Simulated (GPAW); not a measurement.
Runs of GPAW 26.7.0 on MoW. It takes space group Cmmm (No. 65, orthorhombic). Conventional cell: a = 3.159 Å, b = 4.469 Å, c = 4.487 Å, α = 90.00°, β = 90.00°, γ = 90.00°. W (site symmetry mmm) is surrounded by 4 W at 2.74 Å and 4 Mo at 2.74 Å. Mo (site symmetry mmm) is surrounded by 4 Mo at 2.74 Å and 4 W at 2.74 Å. The cell comes from a database or a generator and needn't be the stable form of this composition.

```csv
level,gap on the mesh (eV),pressure (GPa),relaxed volume (Å³/atom)
PBEsol+D4,none,0.0,15.31
PBEsol+D3,none,0.0,15.14
PBEsol+D3(BJ)+ATM,none,0.0,(b)
PBEsol,none,0.1,(a)
PBEsol+D3(BJ),none,-0.1,15.12
```

Alike in all rows: task relaxation of cell and atoms; potentials or basis PAW data sets generated in the run's folder for this functional, pw; no spin polarisation; cell relaxed; k mesh 8 × 8 × 5; cutoff (eV) 600; smearing fermi-dirac 0.05 eV.

Question: Fill in the values left out.

Answer: (a) 15.50; (b) 15.20.

Caveats: the real-space grid changes only in steps as the cell moves; pairwise dispersion overbinds metals, which lowers pressure and volume (some runs).

A k mesh can miss the band edges, and the runs leave out spin-orbit coupling on Mo, W.

A gap of «none» marks a metal or a gap under the smearing width.

Runs at the PBE level aren't shown here.

Timing: 5 timed runs behind this (inputs of 2 atoms) needed 58 to 63 s of wall time each (median 59 s), on one thread of AMD EPYC 9R45 (Zen 5). Of these: PBEsol+D3(BJ) cell relaxation, 58 s; PBEsol cell relaxation, 59 s; PBEsol+D4 cell relaxation, 60 s; PBEsol+D3 cell relaxation, 63 s. Each time covers all that its run computed. The hosts were shared with other jobs, which can slow a run.
